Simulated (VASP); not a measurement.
A run of VASP 6.6.1 is set up as follows.

INCAR

```
SYSTEM = Mg3ZnO4
ALGO = Fast
EDIFF = 1E-6
ENCUT = 520
GGA = PS
ISIF = 2
ISMEAR = 0
ISYM = 0
LASPH = .True.
LCHARG = .False.
LREAL = Auto
LWAVE = .False.
NBANDS = 56
NELM = 100
PREC = Accurate
SIGMA = 0.1
```

The input KPOINTS:

```
Automatic mesh
0
Gamma
  2 2 2
  0.5 0.5 0.5
```

Contents of POSCAR:

```
Mg3ZnO4
1.0
   -6.0460040000      0.0000000000      0.0000000000
   -3.0230020000      4.2767070000      3.0280760000
   -3.0230020000      4.2767070000     -3.0280760000
Mg Zn O
6 2 8
Direct
    0.5000000000      0.5000000000      0.5000000000
    0.5000000000      0.0000000000      0.0000000000
    0.5000000000      0.0000000000      0.5000000000
    0.5000000000      0.5000000000      0.0000000000
    0.0000000000      0.5000000000      0.0000000000
    0.0000000000      0.0000000000      0.5000000000
    0.0000000000      0.5000000000      0.5000000000
    0.0000000000      0.0000000000      0.0000000000
    0.2531770000      0.7468230000      0.7468230000
    0.2531770000      0.2468230000      0.2468230000
    0.2559260000      0.7500000000      0.2500000000
    0.2559260000      0.2500000000      0.7500000000
    0.7440740000      0.7500000000      0.2500000000
    0.7440740000      0.2500000000      0.7500000000
    0.7468230000      0.2531770000      0.2531770000
    0.7468230000      0.7531770000      0.7531770000
```

Potentials or basis: VASP PAW PBE potentials, release 64 (Mg, Zn, O).

Command:

```bash
$ cat potpaw_PBE.64/Mg/POTCAR potpaw_PBE.64/Zn/POTCAR potpaw_PBE.64/O/POTCAR > POTCAR
$ mpirun -np 1 vasp_std > vasp.out
```

**Question.** Predict the largest force.

**Answer.** 0.104 eV/Å.

**Question.** What does it give for the pressure?

**Answer.** -5.7 GPa.

**Question.** Predict the band gap on the k mesh.

**Answer.** 4.07 eV.

Forces on the atoms (eV/Å):
```
Mg   0.000  0.000  0.000
Mg   0.000  0.000  0.000
Mg   0.000  0.000  0.000
Mg   0.000  0.000  0.000
Mg   0.000  0.000  0.000
Mg   0.000  0.000  0.000
Zn   0.000  0.000  0.000
Zn   0.000  0.000  0.000
O    0.000  0.075  0.000
O    0.000  0.075  0.000
O    0.104  0.000  0.000
O    0.104  0.000  0.000
O   -0.104  0.000  0.000
O   -0.104  0.000  0.000
O    0.000 -0.075  0.000
O    0.000 -0.076  0.000
```

Caveat: the k mesh is coarse (spacing up to 0.64 Å⁻¹), so the values aren't converged; the PAW data sets were made with another functional, which shifts forces and pressure a little. A k mesh can miss the band edges.

Time and hardware: the PBEsol single point behind this (16 atoms in its input) took 3.9 min on one MPI rank of Intel Xeon Platinum 8488C (Sapphire Rapids). The host was shared with other jobs.
